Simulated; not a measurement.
**ZnSe: what symmetry allows forces and stress to be**

```yaml
crystal:
  lattice:
    - [0.00000, 2.83380, 2.83380]
    - [2.83380, 0.00000, 2.83380]
    - [2.83380, 2.83380, 0.00000]
  atoms:
    - { symbol: Zn, position: [0.00000, 0.00000, 0.00000] }
    - { symbol: Se, position: [0.77647, 0.72353, 0.77647] }
```

The calculation used DFT PBE, scalar-relativistic, plane waves, PAW.

Cutoff 420 eV; k points 8×8×8 on the computed 2-atom cell (Γ-centred); Gaussian smearing, width 0.02 eV; no spin polarisation.

This distorted cell has space group Imm2, with 4 operations.

Question: Without a calculation: in which directions can each atom feel a force?

Answer: A force must be left unchanged by every operation that keeps its atom in place, so it lies in the space that those operations leave fixed. Atoms that the group maps onto each other feel forces of one size.
```csv
atom,site symmetry,operations at the site,equivalent to atom,allowed force (Cartesian)
Zn1,mm2,4,1,"along (0.00, 1.00, 0.00)"
Se2,mm2,4,2,"along (0.00, 1.00, 0.00)"
```

That leaves 2 independent force components of 6, tied by 1 condition that the forces sum to zero, so 1 remains. A relaxation in this cell that keeps the symmetry moves the atoms in these directions alone.

Question: And the stress tensor?

Answer: It must be invariant under the point group, which leaves 3 independent components: yz, xy vanish; xx = zz.

Question: Do the computed values obey this?

Answer: Yes. Forces (eV/Å):
```
Zn1  0.000  0.831  0.000
Se2  0.000 -0.831  0.000
```

Stress (GPa, compression positive, xx yy zz yz xz xy): 2.91 2.31 2.91 0.00 3.05 0.00. The program imposes the same operations on density, forces and stress, so this confirms the analysis and is no independent test of the calculation.

Run time: the PBE single point behind this (2 atoms in its input) needed 13 s (wall time) on one thread (processor not recorded). The command was `dft run input.yaml --threads 1 --pin off --max-ram 1331MiB --backend cpu --events-out ev --progress --plain --runs-dir out`. The program was a development build.
